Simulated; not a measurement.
## Relaxing Au2S

Level of theory: DFT PBE, scalar-relativistic, plane waves, PAW. Run with 420 eV cutoff, 12×12×12 k-mesh, Gaussian smearing of 0.10 eV, no spin polarisation.

What was changed in Cu2Se: Cu → Au, Se → S on all its sites, cell and atoms relaxed.

Spin–orbit coupling is left out, which can shift energies with elements as heavy as these.

Input:

```yaml
crystal:
  lattice:
    - [0.0, 3.155881318, 3.155881318]
    - [3.155881318, 0.0, 3.155881318]
    - [3.155881318, 3.155881318, 0.0]
  atoms:
    - { symbol: Au, position: [0.75, 0.75, 0.75] }
    - { symbol: Au, position: [0.5, 0.5, 0.5] }
    - { symbol: S, position: [0.0, 0.0, 0.0] }
basis:
  ecutwfc: 420
kpoints:
  mp_grid: { grid: [12, 12, 12] }
hamiltonian:
  xc: pbe
scf:
  occupations: { method: gaussian, width: 0.1 }
output:
  forces: true
  stress: true
  eigenvalues: true
relax:
  adjacent_minimum: "off"
  f_tol: 0.01
  max_steps: 60
  cell: { stress_tol: 0.1 }
```

F is the free energy. Steps run on the plane waves of an earlier cell, but the last one, and at times one on the way, on a freshly chosen basis, so a repeated geometry can differ a little in energy.

Steps:

```csv
step,F − F(1) (eV),largest force component (eV/Å),V (Å³/atom),P (GPa)
1,0.0000,0.000,20.954,0.33
2,0.0001,0.000,21.104,-0.31
3,-0.0002,0.000,21.032,0.00
4,-0.0002,0.000,21.032,0.00
```

Relaxed structure:

```xyz
3
Lattice="0.0000 3.1598 3.1598 3.1598 0.0000 3.1598 3.1598 3.1598 0.0000" Properties=species:S:1:pos:R:3 pbc="T T T"
Au    4.7397    4.7397    4.7397
Au    3.1598    3.1598    3.1598
S     0.0000    0.0000    0.0000
```

It takes space group F-43m (No. 216, cubic). The conventional cell has a = 6.320 Å, b = 6.320 Å, c = 6.320 Å, α = 90.00°, β = 90.00°, γ = 90.00°. Au (site symmetry -43m) is surrounded by 4 Au at 2.74 Å and 4 S at 2.74 Å. Au (site symmetry -43m) is surrounded by 4 Au at 2.74 Å. Around S (site symmetry -43m) lie 4 Au at 2.74 Å.

The run converged. The run took about 11 core-seconds.